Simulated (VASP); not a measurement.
Input of a VASP 6.6.1 run:

File INCAR:

```
SYSTEM = TaAlO4
PREC     = Accurate       ! precision mode
ENCUT    = 520            ! plane-wave cutoff, eV
EDIFF    = 1E-6           ! SCF threshold, eV
ISMEAR   = 0              ! smearing method
SIGMA    = 0.1            ! smearing width, eV
LREAL    = .FALSE.        ! projectors in reciprocal space
LASPH    = .TRUE.         ! aspherical terms in the spheres
NELM     = 100            ! most SCF steps
ALGO     = Fast           ! electronic algorithm
ISIF     = 2              ! what is computed and relaxed
LWAVE    = .FALSE.        ! write WAVECAR
LCHARG   = .FALSE.        ! write CHGCAR
GGA      = PE             ! functional
NBANDS   = 50             ! bands
```

KPOINTS

```
regular mesh
0
G
  6 6 4
  0 0 0
```

File POSCAR:

```
TaAlO4
1.0
    6.0675000000     -1.8880000000      0.0000000000
    6.0675000000      1.8880000000      0.0000000000
   -1.9650000000      0.0000000000      6.1423400000
Ta Al O
2 2 8
Direct
    0.1055000000      0.1055000000      0.2327000000
    0.8945000000      0.8945000000      0.7673000000
    0.1996000000      0.1996000000      0.8176000000
    0.8004000000      0.8004000000      0.1824000000
    0.1410000000      0.1410000000      0.5260000000
    0.8590000000      0.8590000000      0.4740000000
    0.2620000000      0.2620000000      0.1400000000
    0.7380000000      0.7380000000      0.8600000000
    0.0580000000      0.0580000000      0.8660000000
    0.9420000000      0.9420000000      0.1340000000
    0.6400000000      0.6400000000      0.2000000000
    0.3600000000      0.3600000000      0.8000000000
```

Potentials or basis: VASP PAW PBE potentials, release 64 (Ta_pv, Al, O).

Command:

```sh
$ cat potpaw_PBE.64/Ta_pv/POTCAR potpaw_PBE.64/Al/POTCAR potpaw_PBE.64/O/POTCAR > POTCAR
$ mpirun -np 1 vasp_std > vasp.out
```

Q: What does it give for the largest force?

A: 0.535 eV/Å.

Q: Predict the band gap on the k mesh.

A: 4.16 eV, indirect (least direct gap 4.48 eV).

Stress tensor (GPa, compression positive):
```
6.01 0.00 0.13
0.00 5.79 0.00
0.13 0.00 8.66
```

Caveat: spin-orbit coupling is left out, which moves the levels of the heavy elements. A k mesh can miss the band edges.

Timing: the PBE single point behind this (12 atoms in its input) took 3.9 min (wall time) on one MPI rank of Intel Xeon 6975P-C (Granite Rapids). The host was shared with other jobs.
